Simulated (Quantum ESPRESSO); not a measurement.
## CuO: equation of state with PBE

CuO:

```xyz
4
Lattice="1.9910 -2.1536 0.0000 1.9910 2.1536 0.0000 0.0000 0.0000 5.1559" Properties=species:S:1:pos:R:3 pbc="T T T"
Cu    0.9955   -1.0768    0.0000
Cu    0.9955    1.0768    2.5780
O     1.9910    0.0000    1.2890
O     1.9910    0.0000    3.8669
```

Measurements of this composition are mostly on another form, of space group No. 15.

```yaml
Program: Quantum ESPRESSO 7.5
Task: equation of state
Functional: PBE
Potentials_or_basis: SSSP 1.3 efficiency PBE
Cutoff: 748 eV
Density_cutoff: 5987 eV
k_mesh: 9 × 9 × 5
Occupations: fermi-dirac, width 0.05 eV
Spin: no spin polarisation
Mixing_beta: 0.5
Most_SCF_iterations: 120
SCF_threshold: 8e-10 Ry
```

| Property | Result |
| --- | --- |
| Equilibrium volume | 11.17 Å³/atom |
| Bulk modulus at fixed shape and positions | 152 GPa |
| Pressure derivative of the bulk modulus | 4.7 |

Energy against volume, from the lowest point:
```
volume (Å³/atom)  energy (meV/atom)
          10.390              29.27
          10.611              14.22
          10.832               4.70
          11.053               0.14
          11.274               0.00
          11.496               3.80
          11.717              11.14
```

All runs of the series together: 7.4 min on 1 thread of Intel(R) Xeon(R) Processor @ 2.70GHz, on a shared host.

Caveat: the cell was scaled at fixed shape and fractional positions, which overstates the stiffness of a crystal with free parameters, most of all of layers and chains; the run has no spin polarisation.
